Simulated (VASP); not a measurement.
MnH2O2 (Pyrochroite), 5 atoms in the cell. The typed cell holds 5 atoms: a = 3.250 Å, b = 3.250 Å, c = 4.480 Å, α = 90.00°, β = 90.00°, γ = 120.00°.  The cell isn't the ideal one: atoms moved at random, drawn with an rms of 0.05 Å.

| Item | Value |
| --- | --- |
| Program | VASP 6.6.1 |
| Task | single point |
| Functional | PBE |
| Potentials or basis | VASP PAW PBE potentials, release 64 (Mn_pv, O, H) |
| Cutoff | 520 eV |
| k mesh | 9 × 9 × 6 |
| Occupations | fermi-dirac, width 0.05 eV |
| Spin | collinear spin, ferromagnetic start |
| Starting moments | [4.0, 0.0, 0.0, 0.0, 0.0] μB |
| Further INCAR settings | ALGO = Normal; EDIFF = 1e-07; NBANDS = 26 |

Potentials or basis: VASP PAW PBE potentials, release 64 (Mn_pv, O, H).

Run with:

```console
$ cat potpaw_PBE.64/Mn_pv/POTCAR potpaw_PBE.64/O/POTCAR potpaw_PBE.64/H/POTCAR > POTCAR
$ mpirun -np 1 vasp_std > vasp.out
```

Hardware: 1 thread of AMD EPYC 9R45 (Zen 5) (shared host).

Estimate the wall time of this run.

Wall time 4.3 min on 1 thread of AMD EPYC 9R45 (Zen 5) (shared host), peak memory 0.43 GiB. Counts: scf iterations 17, k points 244.
